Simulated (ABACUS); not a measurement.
# LiF (Griceite): equation of state with HCTH407

Crystal: LiF (Griceite).

```
F Li
1.0
     0.00000    2.01400    2.01400
     2.01400    0.00000    2.01400
     2.01400    2.01400    0.00000
F Li
1 1
Direct
  0.50000 0.50000 0.50000
  0.00000 0.00000 0.00000
```

* Program: ABACUS 3.10.1
* Task: equation of state
* Functional: HCTH407
* Potentials or basis: GBRV ultrasoft 1.5 PBE
* Cutoff: 544 eV
* Density cutoff: 4354 eV
* Basis: plane waves
* k mesh: 9 × 9 × 9
* Occupations: fermi-dirac, width 0.05 eV
* Spin: no spin polarisation
* Radial cutoff of the potentials (pseudo_rcut): 10 bohr
* SCF threshold on the density: 1e-08
* Max SCF steps: 100
* Eigensolver: dav
* Mixing: broyden
* Mixing share: 0.7
* Symmetry key: 1
* Bands: 9

```json
{
 "Equilibrium volume": "9.22 Å³/atom (rough: see the caveat)",
 "Bulk modulus": "47 GPa (rough)"
}
```

Energy against volume, from the lowest point:
```tsv
volume (Å³/atom)	energy (meV/atom)
7.679	49.30
8.006	25.68
8.333	9.76
8.659	0.00
```

All runs of the series together: 14 s on 4 threads of Intel(R) Xeon(R) Platinum 8259CL CPU @ 2.50GHz (Skylake/Cascade Lake) (shared host).

Caveat: the minimum lies near or beyond the end of the volumes run; the potentials were made for another functional, which shifts forces and pressure.
